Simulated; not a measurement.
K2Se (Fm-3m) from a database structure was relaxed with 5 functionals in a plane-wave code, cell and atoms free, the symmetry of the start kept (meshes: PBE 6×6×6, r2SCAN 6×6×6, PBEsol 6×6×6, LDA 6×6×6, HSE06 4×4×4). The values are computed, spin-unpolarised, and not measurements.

The PBE result:
```cif
data_structure
_symmetry_space_group_name_H-M 'P 1'
_symmetry_Int_Tables_number 1
_cell_length_a 5.4764
_cell_length_b 5.4764
_cell_length_c 5.4764
_cell_angle_alpha 60.000
_cell_angle_beta 60.000
_cell_angle_gamma 60.000
_cell_volume 116.14
loop_
_atom_site_label
_atom_site_type_symbol
_atom_site_fract_x
_atom_site_fract_y
_atom_site_fract_z
_atom_site_occupancy
K1 K 0.25000 0.25000 0.25000 1
K2 K 0.75000 0.75000 0.75000 1
Se1 Se 0.00000 0.00000 0.00000 1
```

It is cubic, Fm-3m (No. 225); conventional cell a = 7.745 Å, 38.71 Å³ an atom. Around K lie 4 Se at 3.35 Å; around Se lie 8 K at 3.35 Å.

**Question.** How does the cell change with LDA?

**Answer.** a = 7.458 Å; the volume differs by -10.7 % from PBE's. K is surrounded by 4 Se at 3.23 Å; Se is surrounded by 8 K at 3.23 Å.

**Question.** What lattice does HSE06 give?

**Answer.** a = 7.704 Å; the volume differs by -1.6 % from PBE's. K has 4 Se at 3.34 Å; Se has 8 K at 3.34 Å.

**Question.** Held at the r2SCAN cell, what mean stress do LDA and PBE find, and does its sign point to their own minimum?

**Answer.** Yes. LDA -1.51 GPa, and its relaxed volume is -8.5 % from r2SCAN's; PBE +0.43 GPa, and its relaxed volume is +2.5 % from r2SCAN's. Compression counts positive, so a positive stress asks for a larger cell.

Timing: 7 timed runs behind this (inputs of 3 atoms) needed 1.2 to 79 s of wall time each (median 3.5 s), on 2 threads of AMD EPYC 7R13 (Zen 3), plus one NVIDIA H100 GPU for one of the runs. Among them: LDA single point, 1.2 s on 2 threads; PBEsol relaxation, 3.5 s on 2 threads; PBE relaxation, 3.6 s on 2 threads; HSE06 relaxation, 79 s on one NVIDIA H100 GPU, with 2 threads. Each time covers all that its run computed. The hosts were shared, so the times are rough. The program was a development build.
